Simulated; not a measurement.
A point defect in Te$_{2}$Mo

Computed with an electronic-structure code, DFT PBE+D3(BJ), scalar-relativistic, plane waves, PAW. (420 eV cutoff, 2×2×2 k-mesh, shifted by half a step, Gaussian smearing of 0.01 eV, collinear spin in charge 0 alone)

Host crystal, relaxed:

```
CELL_PARAMETERS angstrom
3.49523 0.00000 0.00000
-1.74762 3.02696 0.00000
0.00000 0.00000 7.62440
ATOMIC_POSITIONS crystal
Te 0.33333 0.66667 0.76142
Te 0.33333 0.66667 0.23858
Mo 0.00000 0.00000 0.00000
```

Supercell of 36 atoms, rows in host cell vectors: 0 2 -1; 2 0 -1; -2 -2 -1. Atoms relax at the host's cell from a start displaced at random by 0.06 Å near the defect, so other minima may exist. The cell is small, so energies carry finite-size errors of tenths of an eV. The host's Kohn–Sham gap is 0.87 eV. Atoms are taken from and returned to the elements' standard states. Charged cells are corrected for image charges with the computed static dielectric tensor (mean 15.4) and aligned with the host's potential at far atoms (alignment terms reach 0.13 eV; the program doubts the alignment in some charges, where it is up to 0.13 eV). No band-filling term is added, and the Fermi level counts from the host's valence band top.

Spin-orbit coupling is left out, which matters for the bands and energies of heavy elements.

The defect is an interstitial at (0.625, 0.312, 0.125) of the host cell.

```tsv
charge	E_f at the valence band top (eV)	over the neutral state (eV)	moment (μB)	largest move (Å)	atoms near the site
0	-0.64	0.00	1.00	0.95	3 Mo at 2.18 Å, 6 Te at 2.79 Å
-1	0.14	0.79	0.00	0.96	3 Mo at 2.20 Å, 2 Te at 2.77 Å, 4 Te at 2.78 Å
```

Among the charges computed the stable one is 0 at the valence band top, changing to -1 at 0.79 eV. Without the alignment that the program doubts, the level (0/-1) would lie at 0.92 eV, outside the gap, so these runs don't decide whether the defect changes charge there. Other sites of the defect weren't tried.

(1) Which element is it? Judge by the nearest distance in charge 0 and covalent radii.
A. Ca
B. Ga
C. Rh
D. F
E. Mo

Results:

(1) D. The nearest neighbour is Mo at 2.18 Å, and the summed covalent radii with Mo are 3.30 Å for Ca, 2.11 Å for F, 2.76 Å for Ga, 3.08 Å for Mo, 2.96 Å for Rh, so F fits best. Bonds can miss such sums by a tenth of an ångström or more.

This form isn't the usual stable structure of the compound.

Wall time of the runs, where recorded: PBE+D3(BJ) single point (36 atoms), 38 s; PBE+D3(BJ) relaxation (2 runs, 37 atoms), 4.9 to 26 min each. They ran on 4 threads of Arm Neoverse V2. Launch command: `dft run input.yaml --threads 4 --pin off --max-ram 10240MiB --backend cpu --events-out ev --progress --plain --runs-dir out`. Each time covers all that its run computed. The machines were shared with other jobs. The program was a development build.
